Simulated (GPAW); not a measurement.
Crystal: NbB2.

```
Nb B
1.0
     3.08600    0.00000    0.00000
    -1.54300    2.67255    0.00000
     0.00000    0.00000    3.30600
Nb B
1 2
Direct
  0.00000 0.00000 0.00000
  0.66667 0.33333 0.50000
  0.33333 0.66667 0.50000
```

- Program: GPAW 26.7.0
- Task: relaxation of cell and atoms
- Functional: revPBE
- Dispersion: D4
- Potentials or basis: the program's PAW data sets (release 1.2.1) made for this functional
- Cutoff: 800 eV
- Basis: pw
- k mesh: 10 × 10 × 8
- Occupations: fermi-dirac, width 0.05 eV
- Spin: no spin polarisation

At the start: pressure -6.2 GPa; volume 9.09 Å³/atom.

**Question.** Where does the relaxation end?

**Answer.** Over 5 steps the energy falls by 5.2 meV/atom and the volume is 8.89 Å³/atom (-2.2 %); space group P6/mmm (No. 191, to 0.05 Å).

Step by step:
```tsv
step	energy change (eV)	largest force (eV/Å)	pressure (GPa)	volume (Å³)
1	0.0000	0.0000	-6.23	27.27
2	-0.0052	0.0000	-4.82	27.13
3	-0.0137	0.0000	0.71	26.62
4	-0.0141	0.0000	0.60	26.63
5	-0.0155	0.0000	0.02	26.66
```

Final structure:
```
Nb B
1.0
     3.07952    0.00001    0.00000
    -1.53975    2.66695    0.00000
     0.00000    0.00000    3.24624
Nb B
1 2
Cartesian
  0.0000 0.0000 0.0000
  1.5398 0.8890 1.6231
  0.0000 1.7780 1.6231
```

Caveat: the real-space grid changes only in steps as the cell moves; pairwise dispersion overbinds metals, which lowers pressure and volume.

Run time: the revPBE+D4 cell relaxation behind this (3 atoms in its input) took 6.3 min (wall time) on one thread of Arm Neoverse V1. The host was shared with other jobs, which can slow a run.
